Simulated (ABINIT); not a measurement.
A run of ABINIT 10.8.3 (patched build) is set up as follows.

run.py

```python
import json, os
import numpy as np
from ase.units import GPa
from ase.calculators.abinit import Abinit, AbinitProfile
from ase.io import read

atoms = read('Mo2N.xyz')

profile = AbinitProfile(command='mpirun --bind-to none -np 4 abinit', pp_paths=[os.path.abspath('pseudos')])
params = dict(
    pps='pawxml', xc='PBE',
    ecut=707.496,
    pawecutdg=1306.1465,
    pawxcdev=0,
    kptopt=1,
    ngkpt=[9, 9, 9],
    nshiftk=1,
    shiftk=[0.0, 0.0, 0.0],
    ixc=11,
    nband=40,
    occopt=3,
    tsmear=0.05,
    nstep=100,
    tolvrs=1e-09,
    prtwf=0,
    prtden=0,
)

atoms.calc = Abinit(profile=profile, directory='run', **params)
energy = atoms.get_potential_energy()
forces = atoms.get_forces()
stress = atoms.get_stress()
print(f'energy {energy:.6f} eV')
print('forces (eV/A)')
print(np.round(forces, 5))
print('stress (GPa, Voigt, tension positive)', np.round(stress / GPa, 4))
json.dump(dict(energy=energy, forces=forces.tolist(), stress=stress.tolist(), cell=atoms.cell.tolist(), frac=atoms.get_scaled_positions(wrap=False).tolist()), open('results.json', 'w'))
```

Mo2N.xyz

```xyz
6
Lattice="-2.1000000000 2.1000000000 4.0000000000 2.1000000000 -2.1000000000 4.0000000000 2.1000000000 2.1000000000 -4.0000000000" Properties=species:S:1:pos:R:3 pbc="T T T"
Mo     0.0000000000      0.0000000000      5.9360000000
Mo     2.1000000000      0.0000000000      3.9360000000
Mo     2.1000000000      0.0000000000      0.0640000000
Mo     0.0000000000      0.0000000000      2.0640000000
N      0.0000000000      2.1000000000      2.0000000000
N      0.0000000000      0.0000000000      0.0000000000
```

Potentials or basis: JTH PAW PBE v2.0.

Launch:

```bash
$ python run.py
```

Q: Predict the largest force.

A: 0.387 eV/Å.

Q: Estimate the pressure.

A: 10.7 GPa.

Q: Predict the band gap on the k mesh.

A: None (metal or under the smearing width).

Forces on the atoms (eV/Å):
```
Mo   0.000  0.000 -0.387
Mo   0.000  0.000 -0.387
Mo   0.000  0.000  0.387
Mo   0.000  0.000  0.387
N    0.000  0.000  0.000
N    0.000  0.000  0.000
```

Run time: a run of the PBE single point behind this (6 atoms in its input) needed 2.5 min of wall time on 4 MPI ranks of Arm Neoverse V2. The host was shared, so the time is rough.
